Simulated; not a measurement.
Space group Fm-3m (No. 225). a = 5.541 Å, b = 5.541 Å, c = 5.541 Å, α = 90.00°, β = 90.00°, γ = 90.00°
```json
{"atom": "Ge", "site": "4b", "symmetry": "m-3m", "x": "0.0000", "y": "0.0000", "z": "0.5000"}
{"atom": "F", "site": "8c", "symmetry": "-43m", "x": "0.7500", "y": "0.2500", "z": "0.7500"}
```

Equation of state of this GeF2 structure (not necessarily the ground state), with shape and atoms relaxed at each volume where symmetry leaves them free. Computed with DFT PBE, scalar-relativistic, plane waves, PAW.

Cutoff 420 eV; k points 6×6×6 on the computed 3-atom cell (Γ-centred); Gaussian smearing, width 0.02 eV; no spin polarisation.

```tsv
V (Å³/atom)	E − E(largest V) (meV/atom)	P (GPa)	gap on mesh (eV)
12.474	36.10	14.14	3.79
12.900	4.66	9.69	3.80
13.325	-16.00	5.92	3.81
13.750	-27.32	2.72	3.81
14.175	-30.86	0.01	3.81
14.601	-27.72	-2.30	3.80
15.026	-18.94	-4.26	3.80
15.593	0.00	-6.41	3.78
```

Q: Fit a third-order Birch–Murnaghan equation, E = E0 + (9V0B0/16)·[(x − 1)³B0' + (x − 1)²(6 − 4x)] with x = (V0/V)^(2/3), to E(V).

A: V0 = 14.18 Å³/atom, B0 = 83 GPa, B0' = 4.5.

Another cell of GeF2 relaxed alike, in P2_12_12_1, lies 192 meV/atom lower, so this cell isn't the stable form at this level.

The cell was found from a structure generator's guess, not taken from experiment.

Of two of the runs behind this (PBE cell relaxation; inputs of 3 to 12 atoms), the shorter took 10 s of wall time and the longer 8.5 min, on one thread of Intel Xeon Platinum 8259CL (Skylake/Cascade Lake). Launch command: `dft run input.yaml --threads 1 --pin off --max-ram 2560MiB --backend cpu --events-out ev --progress --plain --runs-dir out`. The hosts were shared, and the program was a development build.
